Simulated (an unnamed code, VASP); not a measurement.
# CdH2O2: VASP beside the unnamed code

The input INCAR:

```
SYSTEM = CdH2O2
PREC = Accurate ; ENCUT = 520
EDIFF = 1E-7 ; ISMEAR = -1
SIGMA = 0.05 ; LREAL = .False.
LASPH = .True. ; NELM = 60
ALGO = Normal ; ISIF = 2
LWAVE = .False. ; LCHARG = .True.
GGA = PE ; LELF = .True.
LVHAR = .True. ; NBANDS = 21
```

File KPOINTS:

```
regular mesh
0
Gamma
  9 9 6
  0 0 0
```

POSCAR

```
CdH2O2
1.0
    3.5155259648      0.0000000000      0.0000000000
   -1.7577629824      3.0445347932      0.0000000000
    0.0000000000      0.0000000000      4.6429792900
Cd O H
1 2 2
Direct
    0.0038870000     -0.0058420000      0.0017260000
    0.3134050000      0.6619850000      0.2442110000
    0.6658110000      0.3312140000      0.7634770000
    0.3420710000      0.6717870000      0.4518640000
    0.6773590000      0.3291970000      0.5516250000
```

input.yaml

```yaml
crystal:
  lattice:
    - [3.5155259648, 0.0, 0.0]
    - [-1.7577629824, 3.0445347932, 0.0]
    - [0.0, 0.0, 4.64297929]
  atoms:
    - { symbol: Cd, position: [0.003887, -0.005842, 0.001726] }
    - { symbol: O, position: [0.313405, 0.661985, 0.244211] }
    - { symbol: O, position: [0.665811, 0.331214, 0.763477] }
    - { symbol: H, position: [0.342071, 0.671787, 0.451864] }
    - { symbol: H, position: [0.677359, 0.329197, 0.551625] }
hamiltonian:
  xc: pbe
  pseudopotentials: { kind: paw }
kpoints:
  mp_grid: { grid: [9, 9, 6] }
scf:
  occupations: { method: fermi_dirac, width: 0.05 }
output:
  forces: true
  stress: true
  eigenvalues: true
```

Change from the starting cell: atoms moved at random, drawn with an rms of 0.05 Å.

Alike in both runs: task single point; functional PBE; k mesh 9 × 9 × 6; occupations fermi-dirac, width 0.05 eV; no spin polarisation.

|  | VASP | unnamed code |
| --- | --- | --- |
| version | VASP 6.6.1 | unnamed code |
| potentials or method | VASP PAW PBE potentials, release 64 (Cd, O, H) | unnamed-code PAW |
| plane-wave cutoff (eV) | 520 | 420 |
| valence electrons in the cell | 26 | 34 |

```csv
,VASP,unnamed code,unnamed code less VASP
gap on the k mesh at the Fermi level (eV),1.70,1.71,+0.013
least direct gap on the mesh (eV),2.01,2.03,+0.012
pressure (GPa),3.6,2.9,-0.75
largest component of the traceless stress (GPa),1.07,1.34,+0.265
rms of the force components (eV/Å),0.237,0.238,+0.0012
```

Atom by atom the forces differ by 0.043 eV/Å (rms over components). The two sets of potentials don't hold the same shells in valence.

Caveats: an odd mesh through Γ misses points on the zone boundary, where band edges often lie (VASP); odd divisions of the mesh miss points on the zone boundary, where band edges often lie, so the gap on the mesh can be too wide (unnamed code); the pressure holds a Pulay correction of +0.7 GPa for the finite cutoff (unnamed code).

Run times:

- unnamed code: 9.6 s of wall time on 2 threads of an Arm Neoverse V2, started by `dft run input.yaml --threads 2 --pin off --max-ram 5120MiB --backend cpu --events-out ev --progress --plain --runs-dir out`.

Each run was timed once on a shared host, so it is rough. A run may also have computed things that aren't shown. The unnamed code was a development build. These times show the scale of the cost.
